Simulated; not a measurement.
Input and command of a calculation (plane waves; scalar-relativistic PAW potentials unless the input names others):

```yaml
crystal:
  lattice:
    - [3.4691445234, 0.0496045502, -0.0035580712]
    - [-1.6916134611, 2.9095428499, 0.1403474653]
    - [-0.0141319616, 0.6355086664, 14.3568824643]
  atoms:
    - { symbol: Te, position: [0.3547496343, 0.6246115716, 0.616130689] }
    - { symbol: Te, position: [0.6522661289, 0.3237307274, 0.1217836596] }
    - { symbol: Te, position: [0.2972720997, 0.6759280063, 0.8722188852] }
    - { symbol: Te, position: [0.6882158201, 0.2967736587, 0.3802743728] }
    - { symbol: Mo, position: [0.3451149873, 0.715444895, 0.2518697659] }
    - { symbol: Mo, position: [0.6623813297, 0.363511141, 0.7577226276] }
basis:
  ecutwfc: 420
kpoints:
  mp_grid: { grid: [12, 12, 2] }
hamiltonian:
  xc: lda
scf:
  max_iter: 100
output:
  forces: true
  eigenvalues: true
  stress: true
```

```bash
dft run input.yaml --threads 2 --pin off --max-ram 5120MiB --backend cpu --events-out ev --progress --plain --runs-dir out
```

**Question.** Will this input run?

**Answer.** The program refuses it, because of no occupation method (scf.occupations: {"method": "gaussian", "width": 0.05} → not typed). With the sound run's settings it is accepted.

Abridged log:
```
Error: YAML parse error: `scf.occupations.method` is required: fixed only where the cell keeps a band gap throughout the run, explicit beside scf.occupations.values (under evaluate: without them), else a smearing such as fermi_dirac (scf.occupations.width is optional; its entry in the input reference gives the default)
```